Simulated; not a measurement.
# NaBi: a tetragonal deformation path

The task here is to estimate one member of a computed series from the others.

Computed with an electronic-structure code (DFT PBE, scalar-relativistic, plane waves, PAW, unless a step's input says otherwise).

1 further run of the same task is left out (set aside as unsound or not needed).

### The system as given

It takes space group P4/mmm (No. 123, tetragonal). The conventional cell has a = 3.405 Å, b = 3.405 Å, c = 4.867 Å, α = 90.00°, β = 90.00°, γ = 90.00°. Na (site symmetry 4/mmm) has 4 Na at 3.41 Å and 8 Bi at 3.42 Å as nearest neighbours. Around Bi (site symmetry 4/mmm) lie 4 Bi at 3.41 Å and 8 Na at 3.42 Å.

Structure file:

```xyz
2
Lattice="3.4052 0.0000 0.0000 0.0000 3.4052 0.0000 0.0000 0.0000 4.8671" Properties=species:S:1:pos:R:3 pbc="T T T"
Na    1.7026    1.7026    2.4336
Bi    0.0000    0.0000    0.0000
```

The structure comes from the Materials Project (structure only).

Set-up of the first run:

The input, input.yaml:

```yaml
crystal:
  lattice:
    - [3.40520362, 0.0, 0.0]
    - [0.0, 3.40520362, 0.0]
    - [0.0, 0.0, 4.86713862]
  atoms:
    - { symbol: Na, position: [0.5, 0.5, 0.5] }
    - { symbol: Bi, position: [0.0, 0.0, 0.0] }
basis:
  ecutwfc: 420
kpoints:
  mp_grid: { grid: [6, 6, 4] }
hamiltonian:
  xc: pbe
scf:
  occupations: { method: gaussian, width: 0.1 }
output:
  forces: true
  stress: true
  eigenvalues: true
```

Started as:

```sh
$ dft run input.yaml --threads 1 --pin off --max-ram 1536MiB --backend cpu --events-out ev --progress --plain --runs-dir out
```

Among the steps run: Quick check of gap, pressure and forces; Zero of the scan; At ρ = 0.850; ρ = 1.200; At ρ = 0.920; At ρ = 1.100; Point ρ = 0.960; ρ = 1.050; Point ρ = 0.800; ρ = 1.300.

One table of the session follows, with a row left open; its other results are not shown here.

The scan, with free energies counted from the undisturbed cell:

```
    ρ  ΔE (meV/atom)  pressure (GPa)
0.800           46.7             0.4
0.850           29.5             0.5
0.920           10.0             0.6
0.960            2.0             0.7
1.000            0.0             0.9
1.050              ?               ?
1.100           24.0             1.5
1.200           91.0             2.8
1.300          190.5             4.3
```

Estimate the missing values for ρ = 1.050.

Worked estimate for «ΔE (meV/atom)». A straight line through the neighbours (1.000, 0.0) and (1.100, 24.0) gives 0.0 + (24.0 − 0.0) × (1.050 − 1.000) / (1.100 − 1.000) = 12.0; a parabola fitted to 4 rows on both sides gives 6.6.

The run gave: ΔE (meV/atom): 7.4; pressure (GPa): 1.1. In «ΔE (meV/atom)» the line misses by +4.6 and the parabola by -0.8.

Limits of these values: The settings of these runs were drawn from a wide range and may not be converged.

Cost: 10 of the runs behind this (PBE single point; inputs of 2 atoms) needed 2.7 to 6.5 s of wall time each (median 5 s), on one thread of Arm Neoverse N1. The hosts were shared with other jobs. The program was a development build.
